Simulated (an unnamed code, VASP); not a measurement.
**SiRu: VASP beside the unnamed code**

The input INCAR:

```
SYSTEM = SiRu
PREC = Accurate
ENCUT = 520
EDIFF = 1E-6
ISMEAR = 0
SIGMA = 0.1
LREAL = .FALSE.
LASPH = .TRUE.
NELM = 60
ALGO = Normal
ISIF = 2
LWAVE = .FALSE.
LCHARG = .FALSE.
GGA = CA
NBANDS = 16
```

Contents of KPOINTS:

```
Automatic mesh
0
G
  6 6 6
  0 0 0
```

File POSCAR:

```
SiRu
1.0
    2.9161240700      0.0000000000      0.0000000000
    0.0000000000      2.9161240700      0.0000000000
    0.0000000000      0.0000000000      2.9161240700
Si Ru
1 1
Direct
    0.5000000000      0.5000000000      0.5000000000
    0.0000000000      0.0000000000      0.0000000000
```

Input for the unnamed code:

```yaml
crystal:
  lattice:
    - [2.91612407, 0.0, 0.0]
    - [0.0, 2.91612407, 0.0]
    - [0.0, 0.0, 2.91612407]
  atoms:
    - { symbol: Si, position: [0.5, 0.5, 0.5] }
    - { symbol: Ru, position: [0.0, 0.0, 0.0] }
basis:
  ecutwfc: 420
kpoints:
  mp_grid: { grid: [6, 6, 6] }
hamiltonian:
  xc: lda
scf:
  occupations: { method: gaussian, width: 0.1 }
output:
  forces: true
  stress: true
  eigenvalues: true
```

The cell comes from a database or a generator and needn't be the stable form of this composition.

Alike in both runs: task single point; functional LDA; k mesh 6 × 6 × 6; occupations gaussian, width 0.1 eV; no spin polarisation.

|  | VASP | unnamed code |
| --- | --- | --- |
| version | VASP 6.6.1 | unnamed code |
| potentials or method | VASP PAW LDA potentials, release 64 (Si, Ru_pv) | scalar-relativistic, plane waves, PAW |
| plane-wave cutoff (eV) | 520 | 420 |
| valence electrons in the cell | 18 | 20 |

The unnamed code gave:

| Item | Value |
| --- | --- |
| gap on the k mesh at the Fermi level (eV) | none |
| pressure (GPa) | -6.0 |

**Question.** What did VASP give for the same quantities?

**Answer.** gap on the k mesh at the Fermi level (eV): none; pressure (GPa): -5.2.

A gap of «none» marks a metal or a gap that the smearing closes. The two sets of potentials don't hold the same shells in valence.
